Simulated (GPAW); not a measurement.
A run of GPAW 26.7.0 is set up as follows.

run.py

```python
from ase import Atoms
from ase.filters import FrechetCellFilter
from ase.io import write
from ase.optimize import BFGS
from gpaw import GPAW, PW, setup_paths

setup_paths.insert(0, '.')

atoms = Atoms(['Fe'],
              cell=[[-1.443, 1.443, 1.443],
                    [1.443, -1.443, 1.443],
                    [1.443, 1.443, -1.443]],
              scaled_positions=[[0.0, 0.0, 0.0]],
              pbc=True)
atoms.set_initial_magnetic_moments([3.0])

calc = GPAW(mode=PW(600),
            xc='PBEsol',
            kpts={'size': (13, 13, 13), 'gamma': True},
            occupations={'name': 'fermi-dirac', 'width': 0.05},
            nbands=12,
            convergence={'density': 1e-05, 'forces': 0.0001},
            maxiter=150,
            txt='gpaw.txt')
atoms.calc = calc
opt = BFGS(FrechetCellFilter(atoms), trajectory='relax.traj', logfile='-')
done = opt.run(fmax=0.02, steps=60)
calc.write('gs.gpw')
write('result.traj', atoms)
print('Converged:', done)
print('Cell:', atoms.cell.cellpar().round(4))
print('Volume:', round(atoms.get_volume(), 4))
print(atoms.get_scaled_positions().round(5))
```

Potentials or basis: PAW data sets generated in the run's folder for this functional, pw.

Launch:

```console
$ gpaw-setup -f PBEsol Fe
$ OMP_NUM_THREADS=1 python run.py
```

(1) Estimate the relaxed volume.

(2) Estimate the net moment.

Results:

(1) 10.95 Å³/atom.

(2) 2.07 μB per cell.

Caveat: each step starts from the last one's moments, so a moment once lost doesn't come back; the real-space grid changes only in steps as the cell moves.

Time and hardware: the PBEsol cell relaxation behind this took 62 s on one thread of Arm Neoverse V2. The host was shared with other jobs.
